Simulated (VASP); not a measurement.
Input of a VASP 6.6.1 run:

The input INCAR:

```
PREC = Accurate
ENCUT = 520
EDIFF = 1E-6
ISMEAR = 0
SIGMA = 0.1
LREAL = F
LASPH = T
NELM = 100
ALGO = Normal
ISIF = 2
LWAVE = F
LCHARG = T
GGA = PE
LELF = T
LVHAR = T
NBANDS = 18
```

File KPOINTS:

```
regular mesh
0
Gamma
  6 6 6
```

Contents of POSCAR:

```
PtS2
1.0
    1.5339934742      0.8856515452      5.8990810038
   -1.5339934742      0.8856515452      5.8990810038
    0.0000000000     -1.7713030905      5.8990810038
Pt S
1 2
Direct
   -0.0030035503     -0.0030035503     -0.0030035503
    0.7487969386      0.7487969386      0.7487969386
    0.5855066117      0.5855066117      0.5855066117
```

Potentials or basis: VASP PAW PBE potentials, release 64 (Pt, S).

The run is started by

```bash
$ cat potpaw_PBE.64/Pt/POTCAR potpaw_PBE.64/S/POTCAR > POTCAR
$ mpirun -np 1 vasp_std > vasp.out
```

**Question.** Estimate the largest force.

**Answer.** 3.690 eV/Å.

**Question.** What does it give for the pressure?

**Answer.** 43.7 GPa.

Stress tensor (GPa, compression positive):
```
46.68  0.00  0.00
 0.00 46.68  0.00
 0.00  0.00 37.77
```

Caveat: the k mesh is coarse (spacing up to 0.40 Å⁻¹), so the values aren't converged; so large a pressure means that the cell lies far from this level's equilibrium, or that cutoff or potentials fall short; forces of over 1 eV/Å show positions far from the minimum, so gaps and moduli don't describe the material at rest. Spin-orbit coupling is left out, which matters for the levels of Pt.

The PBE single point behind this (3 atoms in its input) took 62 s of wall time on one MPI rank of Intel Xeon Platinum 8488C (Sapphire Rapids). The host was shared, so the time is rough.
